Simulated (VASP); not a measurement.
Input of a VASP 6.6.1 run:

INCAR

```
SYSTEM = HfZrC2
PREC = Accurate
ENCUT = 520
EDIFF = 1E-7
ISMEAR = 0
SIGMA = 0.15
LREAL = .FALSE.
LASPH = .TRUE.
NELM = 100
ALGO = Fast
ISIF = 2
LWAVE = .FALSE.
LCHARG = .FALSE.
GGA = CA
NBANDS = 23
```

KPOINTS

```
regular mesh
0
G
  14 14 10
  0 0 0
```

POSCAR

```
HfZrC2
1.0
    3.2575496332      0.0000000000      0.0000000000
    0.0000000000      3.2575496332      0.0000000000
    0.0000000000      0.0000000000      4.6071534743
Zr Hf C
1 1 2
Direct
    0.5000000000      0.5000000000      0.5000000000
    0.0000000000      0.0000000000      0.0000000000
    0.0000000000      0.0000000000      0.5000000000
    0.5000000000      0.5000000000      0.0000000000
```

Potentials or basis: VASP PAW LDA potentials, release 64 (Zr_sv, Hf_pv, C).

Launch:

```console
$ cat potpaw_LDA.64/Zr_sv/POTCAR potpaw_LDA.64/Hf_pv/POTCAR potpaw_LDA.64/C/POTCAR > POTCAR
$ mpirun -np 1 vasp_std > vasp.out
```

Predict the band gap on the k mesh.

none (metal or under the smearing width).

Estimate the pressure.

0.7 GPa.

Spin-orbit coupling is left out, which matters for the levels of Hf.

Time and hardware: the LDA single point behind this (4 atoms in its input) took 3.5 min on one MPI rank of Intel Xeon Platinum 8488C (Sapphire Rapids). The host was shared with other jobs.
